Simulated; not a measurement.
**MgTe: what symmetry allows forces and stress to be**

```
Mg Te
1.0
     0.02592    2.88441    2.87603
     2.92481    0.02592    2.87603
     2.95073    2.91033    0.00000
Mg Te
1 1
Direct
  0.94423 0.05577 0.97935
  0.55577 0.44423 0.52065
```

The calculation used an electronic-structure code, DFT PBE, scalar-relativistic, plane waves, PAW.

Plane waves to 420 eV, a k mesh through Γ of 10×10×10 on the computed 2-atom cell and Gaussian smearing (0.05 eV); no spin polarisation.

This distorted cell has space group Cm, with 2 operations.

Task: Without a calculation: in which directions can each atom feel a force?

Result: A force must be left unchanged by every operation that keeps its atom in place, so it lies in the space that those operations leave fixed. Atoms that the group maps onto each other feel forces of one size.
| atom | site symmetry | operations at the site | equivalent to atom | allowed force (Cartesian) |
| --- | --- | --- | --- | --- |
| Mg1 | m | 2 | 1 | in the plane normal to (0.00, 0.00, 1.00) |
| Te2 | m | 2 | 2 | in the plane normal to (0.00, 0.00, 1.00) |

That leaves 4 independent force components of 6, tied by 2 conditions that the forces sum to zero, so 2 remain. A relaxation in this cell that keeps the symmetry moves the atoms in these directions alone.

Task: And the stress tensor?

Result: It must be invariant under the point group, which leaves 4 independent components: yz, xz vanish.

Task: Do the computed values obey this?

Result: Yes. Forces (eV/Å):
```
Mg1 -0.231  2.266  0.000
Te2  0.231 -2.266  0.000
```

Stress (GPa, compression positive, xx yy zz yz xz xy): 5.89 21.66 4.39 0.00 0.00 1.41. The program imposes the same operations on density, forces and stress, so this confirms the analysis and is no independent test of the calculation.

This rock-salt form isn't the usual stable structure of the compound.

The PBE single point behind this (2 atoms in its input) took 53 s on one thread (processor not recorded). Command: `dft run input.yaml --threads 1 --pin off --max-ram 1331MiB --backend cpu --events-out ev --progress --plain --runs-dir out`. The program was a development build.
